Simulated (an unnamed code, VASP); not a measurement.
This is a calculation of NiO2 for the unnamed code.

The input input.yaml:

```yaml
crystal:
  lattice:
    - [2.9121517351, 0.0, 0.0]
    - [-1.4560758676, 2.5219973823, 0.0]
    - [0.0, 0.0, 10.55527]
  atoms:
    - { symbol: Ni, position: [0.0, 0.0, 0.5], spin: 1.0 }
    - { symbol: Ni, position: [0.0, 0.0, 0.0], spin: 1.0 }
    - { symbol: O, position: [0.3333333333, 0.6666666667, 0.589079] }
    - { symbol: O, position: [0.3333333333, 0.6666666667, 0.910921] }
    - { symbol: O, position: [0.6666666667, 0.3333333333, 0.410921] }
    - { symbol: O, position: [0.6666666667, 0.3333333333, 0.089079] }
hamiltonian:
  xc: pbe
  pseudopotentials: { kind: paw }
magnetization:
  spin_polarized: true
kpoints:
  mp_grid: { grid: [10, 10, 3] }
scf:
  occupations: { method: fermi_dirac, width: 0.05 }
output:
  forces: true
  stress: true
  eigenvalues: true
```

Potentials or basis: unnamed-code PAW.

Command:

```console
$ dft run input.yaml --threads 2 --pin off --max-ram 5120MiB --backend cpu --events-out ev --progress --plain --runs-dir out
```

**Question.** Translate it to VASP 6.6.1. Potentials there: VASP PAW PBE potentials, release 64 (Ni, O).

**Answer.** As run (the cutoff follows the program's own potentials):

Contents of INCAR:

```
SYSTEM = NiO2
PREC = Accurate ; ENCUT = 520
EDIFF = 1E-7 ; ISMEAR = -1
SIGMA = 0.05 ; LREAL = .FALSE.
LASPH = .TRUE. ; NELM = 150
ALGO = Normal ; ISIF = 2
LWAVE = .FALSE. ; LCHARG = .FALSE.
ISPIN = 2 ; MAGMOM = 1 1 0 0 0 0
LORBIT = 11 ; LMAXMIX = 4
GGA = PE ; NBANDS = 35
```

KPOINTS

```
Automatic mesh
0
G
  10 10 3
  0 0 0
```

Contents of POSCAR:

```
NiO2
1.0
    2.9121517351      0.0000000000      0.0000000000
   -1.4560758676      2.5219973823      0.0000000000
    0.0000000000      0.0000000000     10.5552700000
Ni O
2 4
Direct
    0.0000000000      0.0000000000      0.5000000000
    0.0000000000      0.0000000000      0.0000000000
    0.3333333333      0.6666666667      0.5890790000
    0.3333333333      0.6666666667      0.9109210000
    0.6666666667      0.3333333333      0.4109210000
    0.6666666667      0.3333333333      0.0890790000
```

Potentials or basis: VASP PAW PBE potentials, release 64 (Ni, O).

Run with:

```console
$ cat potpaw_PBE.64/Ni/POTCAR potpaw_PBE.64/O/POTCAR > POTCAR
$ mpirun -np 1 vasp_std > vasp.out
```

Both were run:

|  | VASP | unnamed code | unnamed code less VASP |
| --- | --- | --- | --- |
| gap on the k mesh at the Fermi level (eV) | 0.95 | 0.97 | +0.018 |
| least direct gap on the mesh (eV) | 1.24 | 1.27 | +0.024 |
| pressure (GPa) | -9.2 | -9.7 | -0.52 |
| largest component of the traceless stress (GPa) | 5.01 | 5.34 | +0.334 |
| rms of the force components (eV/Å) | 0.256 | 0.282 | +0.0255 |
| net moment per atom (μB) | 0.00 | 0.00 | 0.000 |

Atom by atom the forces differ by 0.025 eV/Å (rms over components). The functional is the same, so the differences come from potentials, cutoffs and numerics. The two sets of potentials don't hold the same shells in valence.

Caveats: an odd mesh through Γ misses points on the zone boundary, where band edges often lie (VASP); odd divisions of the mesh miss points on the zone boundary, where band edges often lie, so the gap on the mesh can be too wide (unnamed code); the pressure holds a Pulay correction of +0.7 GPa for the finite cutoff (unnamed code); the starting moments weren't kept (unnamed code).

How long it took:

|  | unnamed code | VASP |
| --- | --- | --- |
| wall time | 7 s | not given |
| run on | 2 threads | 1 core |
| processor | Arm Neoverse V1 | Intel Xeon Platinum 8375C (Ice Lake) |
| launch command | `dft run input.yaml --threads 2 --pin off --max-ram 5120MiB --backend cpu --events-out ev --progress --plain --runs-dir out` | `mpirun -np 1 vasp_std > vasp.out` |

Each time is that of a single run on a host shared with other jobs, which can slow it. A time includes anything else that the run computed. The unnamed code was a development build. These times show the scale of the cost.
